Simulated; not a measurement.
The system is InBi.

```
CELL_PARAMETERS angstrom
4.95890 0.00000 0.00000
0.00000 4.95890 0.00000
0.00000 0.00000 4.83960
ATOMIC_POSITIONS crystal
Bi 0.50000 0.00000 0.60820
Bi 0.00000 0.50000 0.39180
In 0.50000 0.50000 0.00000
In 0.00000 0.00000 0.00000
```

* Program: an electronic-structure code
* Task: single point
* Functional: PBEsol
* Potentials or basis: all-electron LAPW, scalar-relativistic
* Cutoff: 201 eV (chosen from the basis error)
* Basis error allowed: 0.001 eV/atom
* k mesh: 6 × 6 × 6
* Occupations: fermi-dirac, width 0.05 eV
* Spin: no spin polarisation

On this cell: pressure -0.8 GPa; largest force 0.024 eV/Å; band gap on the k mesh none (metal or under the smearing width).

The same run follows on a disturbed copy (atoms moved at random, drawn with an rms of 0.05 Å):

```
Bi In
1.0
     4.95890    0.00000    0.00000
     0.00000    4.95890    0.00000
     0.00000    0.00000    4.83960
Bi In
2 2
Cartesian
  2.4604 0.0191 2.8931
  0.0395 2.5537 1.8941
  2.4777 2.5068 0.0128
  0.0314 -0.0132 0.0147
```

Task: What changes?

Result: The energy (extrapolated to zero smearing) moves by +5.4 meV/atom; pressure -0.9 GPa; largest force 0.296 eV/Å; band gap on the k mesh none (metal or under the smearing width).

Forces on the atoms (eV/Å):
```
Bi   0.124  0.071  0.186
Bi  -0.131 -0.208  0.128
In   0.125 -0.076 -0.147
In  -0.118  0.214 -0.167
```

Stress tensor (GPa, compression positive):
```
-1.00  0.00 -0.40
 0.00 -0.95 -0.48
-0.40 -0.48 -0.69
```

Caveats: spin-orbit coupling is left out, which moves the levels of the heavy elements.

Of two timed runs behind this (PBEsol single point; inputs of 4 atoms), the shorter needed 27 s of wall time and the longer 2.5 min, on 2 threads of Arm Neoverse V2. Launch command: `dft run input.yaml --threads 2 --pin off --max-ram 8192MiB --backend cpu --events-out ev --progress --plain --runs-dir out`. The hosts were shared with other jobs. The program was a development build.
